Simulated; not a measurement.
**AlFe: energy and pressure over a range of volumes**

An exercise on one series of results from a longer session: the logs are not shown, and one member is left open.

Computed with an electronic-structure code (DFT r²SCAN, scalar-relativistic, unless a step's input says otherwise).

1 further run of the same task is left out (it didn't finish).

## Starting point

Symmetry: Pm-3m, No. 221, cubic system. Conventional cell: a = 2.846 Å, b = 2.846 Å, c = 2.846 Å, α = 90.00°, β = 90.00°, γ = 90.00°. Al (site symmetry m-3m) is surrounded by 8 Fe at 2.46 Å. Fe (site symmetry m-3m) is surrounded by 8 Al at 2.46 Å.

Structure file:

```cif
data_structure
_symmetry_space_group_name_H-M 'P 1'
_symmetry_Int_Tables_number 1
_cell_length_a 2.8455
_cell_length_b 2.8455
_cell_length_c 2.8455
_cell_angle_alpha 90.000
_cell_angle_beta 90.000
_cell_angle_gamma 90.000
_cell_volume 23.04
loop_
_atom_site_label
_atom_site_type_symbol
_atom_site_fract_x
_atom_site_fract_y
_atom_site_fract_z
_atom_site_occupancy
Al1 Al 0.00000 0.00000 0.00000 1
Fe1 Fe 0.50000 0.50000 0.50000 1
```

Structure from a Materials Project entry, not relaxed further.

Atoms are numbered in the order of the input: Al1, Fe2.

The first run:

The input, input.yaml:

```yaml
crystal:
  lattice:
    - [2.8070485019, 0.0, 0.0]
    - [0.0, 2.8070485019, 0.0]
    - [0.0, 0.0, 2.8070485019]
  atoms:
    - { symbol: Al, position: [0.0, 0.0, 0.0] }
    - { symbol: Fe, position: [0.5, 0.5, 0.5], spin: 3.0 }
magnetization:
  spin_polarized: true
kpoints:
  mp_grid: { grid: [14, 14, 14] }
scf:
  occupations: { method: fermi_dirac, width: 0.08 }
hamiltonian:
  xc: r2scan
  pseudopotentials: { kind: all_electron, lapw: { basis_error: 0.0005 } }
output:
  forces: true
  stress: true
  eigenvalues: true
```

On the command line:

```sh
$ dft run input.yaml --threads 1 --pin off --max-ram 3072MiB --backend cpu --events-out ev --progress --plain --runs-dir out
```

Among the steps run: Volume × 0.96, LAPW; Volume × 0.96, PAW; Volume × 0.96, crystal datasets; Volume × 0.98, LAPW; Volume × 0.98, PAW; Volume × 1.02, LAPW; Volume × 1.02, PAW; Volume × 1.04, LAPW.

One table of the session follows, with a row left open; its other results are not shown here.

It belongs to the step «Fits». 

```
          method  volume (Å³/atom)  F above the lowest (meV/atom)  moment Fe2 (μB)
            LAPW            11.059                           15.3             0.80
            LAPW            11.289                            4.6             0.83
            LAPW            11.520                              ?                ?
            LAPW            11.750                            0.9             0.88
            LAPW            11.981                            6.9             0.93
             PAW            11.059                           15.2             0.79
             PAW            11.289                            4.5             0.81
             PAW            11.520                            0.0             0.84
             PAW            11.750                            1.0             0.87
crystal datasets            11.059                              –             0.79
crystal datasets            11.520                              –             0.84
```

Q: Estimate the row for LAPW, 11.520 from the others.

**Answer.** F above the lowest (meV/atom): 0.0; moment Fe2 (μB): 0.85.

To keep in mind: Other magnetic orders may lie lower; this is the state that the run reached. Warnings in the runs' records: stability check not made, crystal datasets made, look outside group, minimisation memory short.

Cost: 11 timed runs behind this (inputs of 2 atoms) took 27 s to 27 min of wall time each (median 86 s), on one thread of Arm Neoverse V2. The hosts were shared, and the program was a development build.
